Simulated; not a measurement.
## Fm-3m: 4 crystals compared

All 4 crystals share space group Fm-3m (No. 225) and the same kinds of sites, 2 atoms in the primitive cell. They are database entries and needn't be the stable phases. The set is a selection: crystals with an unstable lattice, a very soft shear in a metal or doubtful stress slopes were left out. Cells are relaxed by PAW under the functional.

Quantity: elastic moduli (Hill averages, relaxed ions; θ_D from sound speeds over directions). Level: PBEsol, all-electron LAPW, scalar-relativistic.

```
crystal  cell (conventional)    k mesh  smearing (eV)  B (GPa)  G (GPa)  C11 (GPa)  C44 (GPa)      ν  θ_D (K)
    NiH          a = 3.671 Å  20×20×20           0.10      223     77.7        315       83.8  0.344      567
    RbH          a = 5.924 Å     8×8×8           none        ?        ?          ?          ?      ?        ?
    CsH          a = 6.250 Å     8×8×8           none     10.1      7.5       26.4        5.4  0.202      149
    CsI          a = 7.638 Å     6×6×6           none     10.1      4.5       25.0        2.2  0.307     86.6
```

Problem. What did the calculation give for RbH?

Solution. B = 12.5 GPa, G = 9.2 GPa, C11 = 28.3 GPa, C44 = 7.7 GPa, ν = 0.205, θ_D = 201 K.

Known limits: no spin polarisation, a magnetic state may lie lower (NiH); responses of metals move with mesh and smearing (NiH).

Time and hardware: 4 timed runs behind this (PBEsol elastic-constant; inputs of 2 atoms) needed 13 s to 9.6 min of wall time each, on one thread of various AMD EPYC, Arm Neoverse and Intel Xeon processors. Launch command of the longest: `dft run input.yaml --threads 1 --pin off --max-ram 2048MiB --backend cpu --events-out ev --progress --plain --runs-dir out`. The hosts were shared, so the times are rough. The program was a development build.
